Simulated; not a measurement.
# GaS: properties of a relaxed candidate, part 2 of 3

Aim: for this structure of GaS, compute bands, density of states and charges, tighten the relaxation, compute its phonons and get its elastic tensor.

DFT PBE, scalar-relativistic, plane waves, PAW. Earlier steps stand in the parts before.

## Step 3: Relaxing to 0.001 eV/Å, on the response runs' mesh and smearing

File input.yaml:

```yaml
crystal:
  lattice:
    - [3.6300396068, -2.9e-09, 0.0]
    - [-1.8150198009, 3.1437065177, 0.0]
    - [0.0, 0.0, 17.7754647076]
  atoms:
    - { symbol: Ga, position: [0.3333333333, 0.6666666667, 0.1804787465] }
    - { symbol: Ga, position: [0.6666666667, 0.3333333333, 0.6804787465] }
    - { symbol: Ga, position: [0.3333333333, 0.6666666667, 0.3195212535] }
    - { symbol: Ga, position: [0.6666666667, 0.3333333333, 0.8195212535] }
    - { symbol: S, position: [0.3333333333, 0.6666666667, 0.6195654752] }
    - { symbol: S, position: [0.6666666667, 0.3333333333, 0.1195654752] }
    - { symbol: S, position: [0.3333333333, 0.6666666667, 0.8804345248] }
    - { symbol: S, position: [0.6666666667, 0.3333333333, 0.3804345248] }
basis:
  ecutwfc: 420
kpoints:
  mp_grid: { grid: [12, 12, 2] }
hamiltonian:
  xc: pbe
scf:
  occupations: { method: fixed }
output:
  forces: true
  stress: true
  eigenvalues: true
  write_density: true
  write_potential: true
  elf: true
  volumetric_format: npy
relax:
  adjacent_minimum: "off"
  f_tol: 0.001
  max_steps: 60
  cell: { stress_tol: 0.01 }
```

Run with:

```console
$ dft run input.yaml --threads 1 --pin off --max-ram 2560MiB --backend cpu --events-out ev --progress --plain --runs-dir out
```

The log of the run:

```text
Warning: RAYON_NUM_THREADS=1 ignored (pool sized by the plan → 1); use --threads N
[... 9 set-up lines as earlier in the session ...]
Crystal: 8 atoms, lattice volume = 202.850 Å³
Basis set: ecut = 420 eV, 3923 PW (Γ), exchange–correlation on 50×50×240 points (8 copies of the dense FFT grid, shifted against one another)
Bands: 46, of which v1, the nominal top of the filled ones, is band 38 counted from 1 (37 counted from 0)
[... 2 set-up lines as earlier in the session ...]
k-points: 38 of 288
[... 8 set-up lines as earlier in the session ...]
SCF iter   1: F=—  HF=-18745.603745 eV  |F-HF|=—  |Δ(HF+E_count)|=         —  Δρ=1.48e-3  dr2=5.65e-3  ethr=1.77e-3  ⟨swp⟩=4.8  Hψ=5857  notcnv=0  defer=197
preconditioner: auto → Resta (q_TF=auto, 2.316 Å⁻¹)  ε∞=3.6  [insulator: Δε(μ)=2.014 eV  Ē_g=14.046 eV  n_scr=54 (ndim 8)  ℏωp=22.7 eV  f_vac=0.175  ε∞_Penn≈3.6]
SCF iter   2: F=—  HF=-18745.601374 eV  |F-HF|=—  |Δ(HF+E_count)|=   2.37e-3  Δρ=7.96e-4  dr2=1.27e-3  ethr=7.44e-6  ⟨swp⟩=2.0  Hψ=3570  notcnv=0  defer=228
SCF iter   3: F=—  HF=-18745.601832 eV  |F-HF|=—  |Δ(HF+E_count)|=   4.58e-4  Δρ=2.75e-4  dr2=8.94e-5  ethr=1.68e-6  ⟨swp⟩=2.0  Hψ=3124  notcnv=0  defer=228
SCF iter   4: F=—  HF=-18745.601794 eV  |F-HF|=—  |Δ(HF+E_count)|=   3.83e-5  Δρ=9.08e-5  dr2=1.62e-5  ethr=1.18e-7  ⟨swp⟩=2.0  Hψ=3045  notcnv=0  defer=177
SCF iter   5: F=—  HF=-18745.601817 eV  |F-HF|=—  |Δ(HF+E_count)|=   2.32e-5  Δρ=2.80e-5  dr2=2.56e-6  ethr=2.13e-8  ⟨swp⟩=2.0  Hψ=2180  notcnv=0  defer=184
SCF iter   6: F=—  HF=-18745.601819 eV  |F-HF|=—  |Δ(HF+E_count)|=   2.57e-6  Δρ=9.92e-6  dr2=2.88e-7  ethr=3.36e-9  ⟨swp⟩=2.0  Hψ=2276  notcnv=0  defer=194
SCF iter   7: F=-18745.601820 eV  HF=-18745.601820 eV  |F-HF|=3.52e-8  |Δ(HF+E_count)|=   2.79e-7  Δρ=3.25e-6  dr2=2.81e-8  ethr=1.32e-10  ⟨swp⟩=16.0  Hψ=13721  notcnv=0
SCF 1 converged in 7 iterations: F = -18745.601820 eV  dr2 = 2.81e-8
relax step   1: F+E_penalty+E_count = -18745.60181978 eV  Δ(F+E_penalty+E_count) = +0.000e0 eV  max|allowed force component| = 2.522e-5 eV/Å  Δτ_max = 0.0000 Å  P = -0.005 GPa  Ω = 202.850 Å³  (7 SCF iters, dr2 threshold 1.00e-7 eV, accepted)
Initial density: handed on by an earlier stage of this run
Initial wavefunctions: pseudopotential atomic-orbital guess (no wavefunctions were taken with the density)
iter 1 solved again at ethr=7.53e-8 eV; its pass at ethr=3.10e-3 eV (dr2=5.72e-5 eV) is discarded
SCF iter   1: F=—  HF=-18745.601788 eV  |F-HF|=—  |Δ(HF+E_count)|=         —  Δρ=3.23e-6  dr2=2.82e-8  ethr=7.53e-8  ⟨swp⟩=3.6  Hψ=10847  notcnv=0  defer=227
preconditioner: auto → Resta (q_TF=auto, 2.316 Å⁻¹)  ε∞=3.6  [insulator: Δε(μ)=2.024 eV  Ē_g=14.051 eV  n_scr=54 (ndim 8)  ℏωp=22.7 eV  f_vac=0.174  ε∞_Penn≈3.6]
SCF iter   2: F=—  HF=-18745.601820 eV  |F-HF|=—  |Δ(HF+E_count)|=   3.15e-5  Δρ=2.21e-6  dr2=1.28e-8  ethr=3.71e-11  ⟨swp⟩=3.1  Hψ=3824  notcnv=0  defer=200
SCF iter   3: F=—  HF=-18745.601820 eV  |F-HF|=—  |Δ(HF+E_count)|=   2.04e-8  Δρ=1.22e-6  dr2=2.75e-9  ethr=1.69e-11  ⟨swp⟩=2.0  Hψ=3048  notcnv=0  defer=200
SCF iter   4: F=—  HF=-18745.601820 eV  |F-HF|=—  |Δ(HF+E_count)|=  8.37e-10  Δρ=5.82e-7  dr2=6.60e-10  ethr=3.62e-12  ⟨swp⟩=2.0  Hψ=3025  notcnv=0  defer=200
SCF iter   5: F=—  HF=-18745.601820 eV  |F-HF|=—  |Δ(HF+E_count)|=  6.55e-11  Δρ=2.95e-7  dr2=1.34e-10  ethr=1.00e-12  ⟨swp⟩=2.3  Hψ=2409  notcnv=0  defer=200
SCF iter   6: F=—  HF=-18745.601820 eV  |F-HF|=—  |Δ(HF+E_count)|=  7.64e-11  Δρ=7.75e-8  dr2=1.51e-11  ethr=1.00e-12  ⟨swp⟩=1.5  Hψ=1695  notcnv=0  defer=200
SCF iter   7: F=-18745.601820 eV  HF=-18745.601820 eV  |F-HF|=3.64e-12  |Δ(HF+E_count)|=  3.64e-12  Δρ=1.82e-8  dr2=7.49e-13  ethr=1.00e-12  ⟨swp⟩=11.8  Hψ=10265  notcnv=0
SCF 2 converged in 7 iterations: F = -18745.601820 eV  dr2 = 7.49e-13
relax step   2: F+E_penalty+E_count = -18745.60181979 eV  Δ(F+E_penalty+E_count) = -8.382e-9 eV  max|allowed force component| = 4.574e-5 eV/Å  Δτ_max = 0.0000 Å  P = -0.005 GPa  Ω = 202.850 Å³  stress off target by 7.77e-3 GPa  SCF on the basis re-selected at this cell (its energy is not comparable with the rows above)  (7 SCF iters)
basis re-selected at this cell: Δ(F+E_penalty+E_count) = -8.382e-9 eV, ΔP = +0.000 GPa vs the last step (what re-selecting the basis moved, of the pressure what is left beyond the Pulay correction that the steps carried, after the strain that the cell walked since its last selection, with what the two solves' SCF thresholds leave and, on support functions, any second-order correction that the steps lacked; it is no measure of the basis error at this ecutwfc). This SCF's stress stands 7.77e-3 GPa from its target on what of the cell is left free (relax.cell.stress_tol is 1.00e-2 GPa) and its largest allowed force component is 4.57e-5 eV/Å (relax.f_tol is 1.00e-3 eV/Å): within both
SCF converged after 7 iterations
Free energy (F): -18745.601820 eV
Harris-Foulkes:  -18745.601820 eV  (|F-HF|=3.64e-12)
Internal energy: -18745.601820 eV  (E = F + TS)
E sigma→0 (E₀):  -18745.601820 eV
Fermi energy:    4.090452 eV
--- Per-component energies (eV) ---
  E_band       = -447.090883
  E_kinetic    = 885.296281
  E_local      = -12211.658634  (includes V_loc(G=0)·N_el)
  E_nonlocal   = 1815.278575
  E_hartree    = 5655.364848
  E_xc         = -661.927072
  E_vxc        = -577.785539  (∫ρ·V_xc dr)
  E_paw        = -10359.027592  (= ΣΔE_a)
  E_vpaw       = -1668.950820  (= ΣTr[D̂ρ^β])
  E_aug_tail   = -0.000429  (compensation charges beyond the density's cutoff)
  E_ewald      = -3868.927796
  E_smearing   = -0.000000  (= −TS)
  E_closure    = 0.000000  (closes the sum)
  Σ components = -18745.601820   (vs F -18745.601820, Δ=0.00e0)
--- Forces (eV/Å), atoms counted from 1 ---
  atom   1  Ga     0.00000000    -0.00000000     0.00002098
  atom   2  Ga    -0.00000000     0.00000000     0.00002098
  atom   3  Ga     0.00000000    -0.00000000    -0.00002098
  atom   4  Ga    -0.00000000     0.00000000    -0.00002098
  atom   5  S      0.00000000    -0.00000000     0.00004574
  atom   6  S     -0.00000000     0.00000000     0.00004574
  atom   7  S      0.00000000    -0.00000000    -0.00004574
  atom   8  S     -0.00000000     0.00000000    -0.00004574
  max |Σ_I F_I| component: 9.25e-18 eV/Å
--- Stress (GPa, compression-positive) ---
       -0.007773      -0.000000       0.000000
       -0.000000      -0.007773       0.000000
        0.000000       0.000000       0.001481
  P = ⅓ Tr σ = -0.0047 GPa (-0.047 kbar)
--- Band table (eV; the first three rows and the last of 38) ---
  k-point 0: bands = ["-10.3652", "-10.3649", "-10.2467", "-10.2467", "-10.2467", "-10.2467", "-10.1964", "-10.1964", "-10.1964", "-10.1964", "-10.1683", "-10.1683", "-10.1683", "-10.1683", "-10.0890", "-10.0876", "-10.0239", "-10.0239", "-10.0239", "-10.0239", "-9.3753", "-9.3564", "-9.0919", "-9.0713", "-2.0700", "-1.9907", "0.5061", "0.7823", "2.9761", "2.9761", "2.9846", "2.9846", "3.0718", "3.0718", "3.0807", "3.0807", "3.5583", "4.0590", "6.1148", "6.4457", "7.3544", "7.3696", "9.1409", "9.1409", "9.1537", "9.1537"]
  k-point 1: bands = ["-10.3650", "-10.3650", "-10.2467", "-10.2467", "-10.2467", "-10.2467", "-10.1964", "-10.1964", "-10.1964", "-10.1964", "-10.1683", "-10.1683", "-10.1683", "-10.1683", "-10.0883", "-10.0883", "-10.0239", "-10.0239", "-10.0239", "-10.0239", "-9.3662", "-9.3662", "-9.0813", "-9.0813", "-2.0315", "-2.0315", "0.6393", "0.6393", "2.9802", "2.9802", "2.9802", "2.9802", "3.0765", "3.0765", "3.0765", "3.0765", "3.8010", "3.8010", "6.2947", "6.2947", "7.3619", "7.3619", "9.1472", "9.1472", "9.1472", "9.1472"]
  k-point 2: bands = ["-10.3698", "-10.3695", "-10.2637", "-10.2635", "-10.2443", "-10.2443", "-10.2328", "-10.2322", "-10.1924", "-10.1924", "-10.1703", "-10.1703", "-10.1668", "-10.1668", "-10.0757", "-10.0750", "-10.0244", "-10.0244", "-10.0116", "-10.0115", "-9.2845", "-9.2662", "-9.0143", "-8.9939", "-2.0216", "-1.9468", "0.5196", "0.7639", "2.4667", "2.5064", "2.5904", "2.6393", "2.8678", "2.8776", "2.9758", "2.9860", "3.6682", "4.0905", "6.5343", "6.8200", "7.7260", "7.7445", "8.7960", "8.8735", "9.2741", "9.2846"]
  k-point 37: bands = ["-10.4964", "-10.4964", "-10.4358", "-10.4358", "-10.2934", "-10.2934", "-10.2478", "-10.2478", "-10.1734", "-10.1734", "-10.1508", "-10.1508", "-10.1444", "-10.1444", "-10.0561", "-10.0561", "-10.0523", "-10.0523", "-9.9040", "-9.9040", "-7.5167", "-7.5167", "-7.4234", "-7.4234", "-2.6396", "-2.6396", "-1.7557", "-1.7557", "-0.1820", "-0.1820", "0.1991", "0.1991", "1.7254", "1.7254", "2.3289", "2.3289", "2.5678", "2.5678", "6.6687", "6.6687", "7.6502", "7.6502", "8.8707", "8.8707", "9.6870", "9.6870"]
--- Relaxed structure (1 steps of the walk, 1 accepted, 1 SCFs on fresh bases) ---
  F+E_penalty+E_count = -18745.60181979 eV   max|allowed force component| = 4.574e-5 eV/Å   (the final SCF, on the basis selected at the relaxed cell)
  cell:  # Å, volume = 202.8497 Å³
    - [3.630039606810118, -2.8933756159254155e-9, 0.0]
    - [-1.8150198008993221, 3.1437065176879253, 0.0]
    - [0.0, 0.0, 17.7754647076]
  atoms:
    - { symbol: Ga, position: [0.3333333333333333, 0.6666666666666665, 0.1804787465] }
    - { symbol: Ga, position: [0.6666666666666667, 0.3333333333333333, 0.6804787465000001] }
    - { symbol: Ga, position: [0.3333333333333333, 0.6666666666666665, 0.3195212535] }
    - { symbol: Ga, position: [0.6666666666666667, 0.3333333333333333, 0.8195212535000002] }
    - { symbol: S, position: [0.3333333333333333, 0.6666666666666665, 0.6195654752000002] }
    - { symbol: S, position: [0.6666666666666667, 0.3333333333333333, 0.11956547520000001] }
    - { symbol: S, position: [0.3333333333333333, 0.6666666666666665, 0.8804345248] }
    - { symbol: S, position: [0.6666666666666667, 0.3333333333333333, 0.38043452480000006] }
```

It took 95 s on 1 thread of AMD EPYC (Zen 3), shared host; peak memory 0.61 GiB.

Relaxation path:

```csv
step,energy from step 1 (eV/cell),largest force component (eV/Å),pressure (GPa),volume (Å³)
1,0.0000,0.0000,0.00,202.85
2,0.0000,0.0000,0.00,202.85
```

Step 1 is the start. Step 2 repeats the geometry before it on a plane-wave basis chosen anew for that cell, so its energy need not be comparable with the rows above.

|  | before | after | change |
| --- | --- | --- | --- |
| a (Å) | 3.630 | 3.630 | 0.0 % |
| b (Å) | 3.630 | 3.630 | 0.0 % |
| c (Å) | 17.775 | 17.775 | 0.0 % |
| volume (Å³/atom) | 25.36 | 25.36 | 0.0 % |
| shortest distance (Å) | 2.359 | 2.359 | 0.0 % |
| space group (0.01 Å) | P6_3/mmc | P6_3/mmc | same |

The run keeps the 24 symmetry operations of the start, so it could not have lowered the symmetry.

Density in a lattice plane of the grid's cell (edges 3.63 and 17.78 Å, at 0.333 of the third edge), which holds Ga and S.

Ten even steps from ' ' (-0.01 e/Å³) to '@' (13.79 e/Å³):
```
            
            
        ::  
        @@  
            
        @@  
        ::  
            
            
            
            
            
            
            
            
            
            
            
            
            
```
Columns run along the first of these edges and rows up along the second, over one cell in 6 and 20 even steps from the bottom left corner. Atoms in the plane (fractional): Ga at (0.67, 0.68), Ga at (0.67, 0.82), S at (0.67, 0.12), S at (0.67, 0.38).

ELF in the same plane.

Ten even steps from '0' (0.00) to '9' (0.90):
```
353000
686212
675212
212202
303777
212202
675212
686212
353000
000000
303899
606959
625969
222343
363000
222343
625969
606959
303898
000000
```
Columns run along the first of these edges and rows up along the second, over one cell in 6 and 20 even steps from the bottom left corner. Atoms in the plane (fractional): Ga at (0.67, 0.68), Ga at (0.67, 0.82), S at (0.67, 0.12), S at (0.67, 0.38).

Both are smooth fields of the valence electrons: close to the nuclei they are not physical.

The highest ELF values outside the cores: 0.95 beside S, off the lines to its neighbours, 0.9 Å from S; 0.88 on the S–Ga line, 0.8 Å from S; 0.74 between the atoms, 1.3 Å from Ga.

## Step 4: Phonon dispersion

Changes to input.yaml since step 3:

```diff
@@ -23,13 +23,15 @@
 output:
-  forces: true
-  stress: true
   eigenvalues: true
-  write_density: true
-  write_potential: true
-  elf: true
-  volumetric_format: npy
-relax:
-  adjacent_minimum: "off"
-  f_tol: 0.001
-  max_steps: 60
-  cell: { stress_tol: 0.01 }
+phonons:
+  method: dfpt
+  dielectric: true
+  rigid_motions: translations
+  eigenvectors: true
+  qmesh: [2, 2, 1]
+  temperatures: { t_max: 1000, t_step: 100 }
+  qpath:
+    path:
+      - [[0.0, 0.0, 0.0], [0.5, 0.0, 0.0], [0.33333333, 0.33333333, 0.0], [0.0, 0.0, 0.0], [0.0, 0.0, 0.5], [0.5, 0.0, 0.5], [0.33333333, 0.33333333, 0.5], [0.0, 0.0, 0.5]]
+      - [[0.5, 0.0, 0.5], [0.5, 0.0, 0.0]]
+      - [[0.33333333, 0.33333333, 0.5], [0.33333333, 0.33333333, 0.0]]
+    npoints: 8
```

Run with:

```console
$ dft run input.yaml --threads 1 --pin off --max-ram 2560MiB --backend cpu --events-out ev --progress --plain --runs-dir out
```

The log of the run:

```text
Warning: phonons: the dynamical matrix that this run interpolates holds no multipole term above the dipole-dipole one, and a site of this crystal is no centre of inversion, so its interpolated transverse optical and acoustic branches and sound speeds can stay off near Gamma, and the density of states and the thermodynamics with them. What a run solves at a wave vector of phonons.qpoints, Gamma apart, where the deck admits one, is free of this, and under fd what a larger phonons.supercell samples
Warning: RAYON_NUM_THREADS=1 ignored (pool sized by the plan → 1); use --threads N
[... 9 set-up lines as earlier in the session ...]
Crystal: 8 atoms, lattice volume = 202.850 Å³
Basis set: ecut = 420 eV, 3923 PW (Γ), exchange–correlation on 50×50×240 points (8 copies of the dense FFT grid, shifted against one another)
Bands: 46, of which v1, the nominal top of the filled ones, is band 38 counted from 1 (37 counted from 0)
[... 1 set-up line as earlier in the session ...]
k-points: 86 of 288 (irreducible under 2 space group operations, time reversal used)
[... 8 set-up lines as earlier in the session ...]
SCF iter   1: F=—  HF=-18745.603542 eV  |F-HF|=—  |Δ(HF+E_count)|=         —  Δρ=1.48e-3  dr2=5.64e-3  ethr=1.77e-3  ⟨swp⟩=4.8  Hψ=13172  notcnv=0  defer=436
preconditioner: auto → Resta (q_TF=auto, 2.316 Å⁻¹)  ε∞=3.6  [insulator: Δε(μ)=2.014 eV  Ē_g=14.046 eV  n_scr=54 (ndim 8)  ℏωp=22.7 eV  f_vac=0.175  ε∞_Penn≈3.6]
SCF iter   2: F=—  HF=-18745.601371 eV  |F-HF|=—  |Δ(HF+E_count)|=   2.17e-3  Δρ=7.93e-4  dr2=1.28e-3  ethr=7.42e-6  ⟨swp⟩=2.0  Hψ=8083  notcnv=0  defer=515
SCF iter   3: F=—  HF=-18745.601824 eV  |F-HF|=—  |Δ(HF+E_count)|=   4.54e-4  Δρ=2.62e-4  dr2=8.11e-5  ethr=1.68e-6  ⟨swp⟩=2.0  Hψ=7068  notcnv=0  defer=516
SCF iter   4: F=—  HF=-18745.601776 eV  |F-HF|=—  |Δ(HF+E_count)|=   4.85e-5  Δρ=8.82e-5  dr2=1.56e-5  ethr=1.07e-7  ⟨swp⟩=2.0  Hψ=6889  notcnv=0  defer=394
SCF iter   5: F=—  HF=-18745.601792 eV  |F-HF|=—  |Δ(HF+E_count)|=   1.62e-5  Δρ=2.79e-5  dr2=2.50e-6  ethr=2.06e-8  ⟨swp⟩=2.0  Hψ=4904  notcnv=0  defer=340
SCF iter   6: F=—  HF=-18745.601819 eV  |F-HF|=—  |Δ(HF+E_count)|=   2.76e-5  Δρ=9.73e-6  dr2=2.80e-7  ethr=3.30e-9  ⟨swp⟩=2.0  Hψ=5163  notcnv=0  defer=334
SCF iter   7: F=—  HF=-18745.601820 eV  |F-HF|=—  |Δ(HF+E_count)|=   2.69e-7  Δρ=3.26e-6  dr2=2.84e-8  ethr=3.69e-10  ⟨swp⟩=2.2  Hψ=5289  notcnv=0  defer=334
SCF iter   8: F=—  HF=-18745.601820 eV  |F-HF|=—  |Δ(HF+E_count)|=   4.21e-8  Δρ=5.66e-7  dr2=1.04e-9  ethr=3.74e-11  ⟨swp⟩=2.0  Hψ=5175  notcnv=0  defer=334
SCF iter   9: F=-18745.601820 eV  HF=-18745.601820 eV  |F-HF|=6.18e-11  |Δ(HF+E_count)|=   1.71e-9  Δρ=1.06e-7  dr2=3.66e-11  ethr=1.00e-12  ⟨swp⟩=12.6  Hψ=27646  notcnv=0
SCF 1 converged in 9 iterations: F = -18745.601820 eV  dr2 = 3.66e-11
DFPT response loops at Γ: preconditioner auto → none (the input reference at scf.mixing.eps_inf says where Resta's filter doesn't serve); β = 0.50; Broyden in place of MSR1
the run's response loops start from zero, take more passes and end by a threshold: the memory limit or budget leaves too little room for the subspace of the ground state's own states beside the solves, or none could be made (phonons.method)
── the response to a field inside a basis, on 12×12×2 k-points: an SCF that follows is theirs, and a resumed run solves both again ──
Bands: 39, of which v1, the nominal top of the filled ones, is band 38 counted from 1 (37 counted from 0)
k-points: 42 of 288 (irreducible under 8 space group operations)
[... 2 set-up lines as earlier in the session ...]
Eigensolver: Dense (42 Hₖ)
SCF iter   1: F=—  HF=-18745.300116 eV  |F-HF|=—  |Δ(HF+E_count)|=         —  Δρ=4.75e-4  dr2=1.77e-4  ethr=1.00e-1
preconditioner: auto → Resta (q_TF=auto, 2.316 Å⁻¹)  ε∞=4.2  [insulator: Δε(μ)=2.252 eV  Ē_g=12.801 eV  n_scr=54 (ndim 8)  ℏωp=22.7 eV  f_vac=0.173  ε∞_Penn≈4.2]
SCF iter   2: F=—  HF=-18745.300172 eV  |F-HF|=—  |Δ(HF+E_count)|=   5.59e-5  Δρ=2.44e-4  dr2=5.07e-5  ethr=2.33e-7
SCF iter   3: F=—  HF=-18745.300204 eV  |F-HF|=—  |Δ(HF+E_count)|=   3.21e-5  Δρ=8.36e-5  dr2=9.34e-6  ethr=6.67e-8
SCF iter   4: F=—  HF=-18745.300204 eV  |F-HF|=—  |Δ(HF+E_count)|=   2.85e-7  Δρ=1.48e-5  dr2=8.68e-7  ethr=1.23e-8
SCF iter   5: F=—  HF=-18745.300204 eV  |F-HF|=—  |Δ(HF+E_count)|=   2.16e-7  Δρ=7.22e-6  dr2=1.54e-7  ethr=1.14e-9
SCF iter   6: F=-18745.300204 eV  HF=-18745.300204 eV  |F-HF|=7.27e-9  |Δ(HF+E_count)|=   1.13e-7  Δρ=1.18e-6  dr2=3.91e-9  ethr=2.03e-10
SCF 1 converged in 6 iterations: F = -18745.300204 eV  dr2 = 3.91e-9
DFPT response loops at Γ: mixed as the last ones told, above
NSCF: frozen V_eff on 38 k-points
NSCF: frozen V_eff on 172 k-points
DFPT response loops at q = (0, -0.5, 0) (fractional): mixed as the last ones told, above
```

It took 54 min on 1 thread of AMD EPYC (Zen 3), shared host.

It was stopped at the time limit.

## Step 5: Linear response at Γ

Changes to input.yaml since step 4:

```diff
@@ -29,9 +29 @@
   eigenvectors: true
-  qmesh: [2, 2, 1]
-  temperatures: { t_max: 1000, t_step: 100 }
-  qpath:
-    path:
-      - [[0.0, 0.0, 0.0], [0.5, 0.0, 0.0], [0.33333333, 0.33333333, 0.0], [0.0, 0.0, 0.0], [0.0, 0.0, 0.5], [0.5, 0.0, 0.5], [0.33333333, 0.33333333, 0.5], [0.0, 0.0, 0.5]]
-      - [[0.5, 0.0, 0.5], [0.5, 0.0, 0.0]]
-      - [[0.33333333, 0.33333333, 0.5], [0.33333333, 0.33333333, 0.0]]
-    npoints: 8
```

Run with:

```console
$ dft run input.yaml --threads 1 --pin off --max-ram 2560MiB --backend cpu --events-out ev --progress --plain --runs-dir out
```

The log of the run:

```text
Warning: RAYON_NUM_THREADS=1 ignored (pool sized by the plan → 1); use --threads N
[... 9 set-up lines as earlier in the session ...]
Crystal: 8 atoms, lattice volume = 202.850 Å³
Basis set: ecut = 420 eV, 3923 PW (Γ), exchange–correlation on 50×50×240 points (8 copies of the dense FFT grid, shifted against one another)
Bands: 46, of which v1, the nominal top of the filled ones, is band 38 counted from 1 (37 counted from 0)
[... 1 set-up line as earlier in the session ...]
k-points: 86 of 288 (irreducible under 2 space group operations, time reversal used)
[... 8 set-up lines as earlier in the session ...]
SCF iter   1: F=—  HF=-18745.603542 eV  |F-HF|=—  |Δ(HF+E_count)|=         —  Δρ=1.48e-3  dr2=5.64e-3  ethr=1.77e-3  ⟨swp⟩=4.8  Hψ=13172  notcnv=0  defer=436
preconditioner: auto → Resta (q_TF=auto, 2.316 Å⁻¹)  ε∞=3.6  [insulator: Δε(μ)=2.014 eV  Ē_g=14.046 eV  n_scr=54 (ndim 8)  ℏωp=22.7 eV  f_vac=0.175  ε∞_Penn≈3.6]
SCF iter   2: F=—  HF=-18745.601371 eV  |F-HF|=—  |Δ(HF+E_count)|=   2.17e-3  Δρ=7.93e-4  dr2=1.28e-3  ethr=7.42e-6  ⟨swp⟩=2.0  Hψ=8083  notcnv=0  defer=515
SCF iter   3: F=—  HF=-18745.601824 eV  |F-HF|=—  |Δ(HF+E_count)|=   4.54e-4  Δρ=2.62e-4  dr2=8.11e-5  ethr=1.68e-6  ⟨swp⟩=2.0  Hψ=7068  notcnv=0  defer=516
SCF iter   4: F=—  HF=-18745.601776 eV  |F-HF|=—  |Δ(HF+E_count)|=   4.85e-5  Δρ=8.82e-5  dr2=1.56e-5  ethr=1.07e-7  ⟨swp⟩=2.0  Hψ=6889  notcnv=0  defer=394
SCF iter   5: F=—  HF=-18745.601792 eV  |F-HF|=—  |Δ(HF+E_count)|=   1.62e-5  Δρ=2.79e-5  dr2=2.50e-6  ethr=2.06e-8  ⟨swp⟩=2.0  Hψ=4904  notcnv=0  defer=340
SCF iter   6: F=—  HF=-18745.601819 eV  |F-HF|=—  |Δ(HF+E_count)|=   2.76e-5  Δρ=9.73e-6  dr2=2.80e-7  ethr=3.30e-9  ⟨swp⟩=2.0  Hψ=5163  notcnv=0  defer=334
SCF iter   7: F=—  HF=-18745.601820 eV  |F-HF|=—  |Δ(HF+E_count)|=   2.69e-7  Δρ=3.26e-6  dr2=2.84e-8  ethr=3.69e-10  ⟨swp⟩=2.2  Hψ=5289  notcnv=0  defer=334
SCF iter   8: F=—  HF=-18745.601820 eV  |F-HF|=—  |Δ(HF+E_count)|=   4.21e-8  Δρ=5.66e-7  dr2=1.04e-9  ethr=3.74e-11  ⟨swp⟩=2.0  Hψ=5175  notcnv=0  defer=334
SCF iter   9: F=-18745.601820 eV  HF=-18745.601820 eV  |F-HF|=6.18e-11  |Δ(HF+E_count)|=   1.71e-9  Δρ=1.06e-7  dr2=3.66e-11  ethr=1.00e-12  ⟨swp⟩=12.6  Hψ=27646  notcnv=0
SCF 1 converged in 9 iterations: F = -18745.601820 eV  dr2 = 3.66e-11
DFPT response loops at Γ: preconditioner auto → none (the input reference at scf.mixing.eps_inf says where Resta's filter doesn't serve); β = 0.50; Broyden in place of MSR1
the run's response loops start from zero, take more passes and end by a threshold: the memory limit or budget leaves too little room for the subspace of the ground state's own states beside the solves, or none could be made (phonons.method)
```

It took 18 min on 1 thread of AMD EPYC (Zen 3), shared host.

It was stopped at the time limit.

[end of part 2 of 3]
